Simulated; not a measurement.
All-electron card of TlI

```
Tl I
1.0
     4.23821    0.00000    0.00000
     0.00000    4.23821    0.00000
     0.00000    0.00000    4.23821
Tl I
1 1
Direct
  0.00000 0.00000 0.00000
  0.50000 0.50000 0.50000
```

Atoms are numbered in the order listed.

The cell is the one relaxed in the Materials Project (mp-23197), not relaxed further here; entries there can be hypothetical.

No spin–orbit coupling, which matters for the heavy atoms here.

Levels of theory: DFT, PBE, all-electron LAPW, scalar-relativistic; DFT, PBE, PAW with the program's default frozen-core files, scalar-relativistic.

For LAPW: a Γ-centred 6×6×6 k mesh, Fermi–Dirac smearing of 0.01 eV, basis error target 0.5 meV/atom, no spin polarisation. PAW takes a cutoff of 420 eV at this cell. The runs share mesh, smearing and spin set-up. Values come from LAPW unless marked.

```yaml
Löwdin_charges_with_0.03_e_of_the_cell_spilling_out_of_the_atomic_basis_so_their_sizes_and_signs_hang_on_that_basis: Tl1 0.11, I2 -0.09 e
Bader_charges_from_the_PAW_run: Tl1 +0.58, I2 -0.58 e
Volume_per_atom: 256.9 bohr³
```

(1) Predict this quantity. Pressure at this cell.

(2) Predict this quantity. Smallest direct gap on the path.

(3) Predict this quantity. Band gap.

## Answers

(1) 6.1 kbar.

(2) 2.03 eV.

(3) 1.71 eV.

Of two timed runs behind this (inputs of 2 atoms), the shorter took 10 s of wall time and the longer 11 s, on one thread (processor not recorded). The program was a development build.
